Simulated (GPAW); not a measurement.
Runs of GPAW 26.7.0 on Ag. It takes space group Fm-3m (No. 225, cubic). Conventional cell: a = 4.085 Å, b = 4.085 Å, c = 4.085 Å, α = 90.00°, β = 90.00°, γ = 90.00°. Ag (site symmetry m-3m) has 12 Ag at 2.89 Å as nearest neighbours. 

```tsv
task	level	potentials or basis	spin	U	cell	k mesh	cutoff (eV)	smearing	kernel	response ecut	maxiter	response k mesh	response bands	grid spacing	other keys	mesh quality	gap on the mesh (eV)	pressure (GPa)
eps q	PBE	GPAW PAW data sets (gpaw-data 1.2.1), other valence, pw	off	-	as given	9 × 9 × 9	500	fermi-dirac 0.05 eV	ALDA	80 eV	150	18 × 18 × 18	16	-	-	not flagged	none	-
single point	PBE	GPAW PAW data sets (gpaw-data 1.2.1), other valence, pw	off	-	as given	9 × 9 × 9	500	fermi-dirac 0.01 eV	-	-	150	-	-	-	-	not flagged	none	(a)
relaxation of cell and atoms	rSCAN+U	GPAW PAW data sets (gpaw-data 1.2.1), pw	off	Ag d U = 8 eV	relaxed from: volume scaled by 1.08	9 × 9 × 9	600	fermi-dirac 0.05 eV	-	-	150	-	-	-	-	not flagged	none	0.0
band structure	SCAN+D4	GPAW PAW data sets (gpaw-data 1.2.1), pw	off	-	cell strained at random at fixed volume	6 × 6 × 6	600	fermi-dirac 0.05 eV	-	-	150	-	-	-	-	coarse	-	0.0
single point	r2SCAN	GPAW PAW data sets (gpaw-data 1.2.1), pw	off	-	volume scaled by 0.8	11 × 11 × 11	600	fermi-dirac 0.05 eV	-	-	80	-	-	-	several, not listed	not flagged	none	49.4
```

Q: Fill in the values left out.

A: (a) 5.3.

Caveats: some runs use coarse meshes; the PAW data sets were made with another functional, which shifts forces and pressure a little (some runs); the cutoff is short for stress and forces, so pressures can be off by a GPa or more (some runs); the real-space grid changes only in steps as the cell moves (some runs); U without spin polarisation on a metal has little footing (some runs); the U is typed as a test and isn't derived for this compound (some runs); pairwise dispersion overbinds metals, which lowers pressure and volume (some runs).

A k mesh can miss the band edges, and the runs leave out spin-orbit coupling on Ag.

A gap of «none» marks a metal or a gap under the smearing width.

The runs don't all hold the same shells in valence.

Timing: 5 timed runs behind this took 7.7 s to 7.5 min of wall time each (median 99 s), on one thread of various Arm Neoverse and Intel Xeon processors. For example: PBE single point, 7.7 s; rSCAN+U cell relaxation, 94 s; SCAN+D4 band structure, 99 s; r2SCAN single point, 7.5 min. Each time covers all that its run computed. The hosts were shared with other jobs.
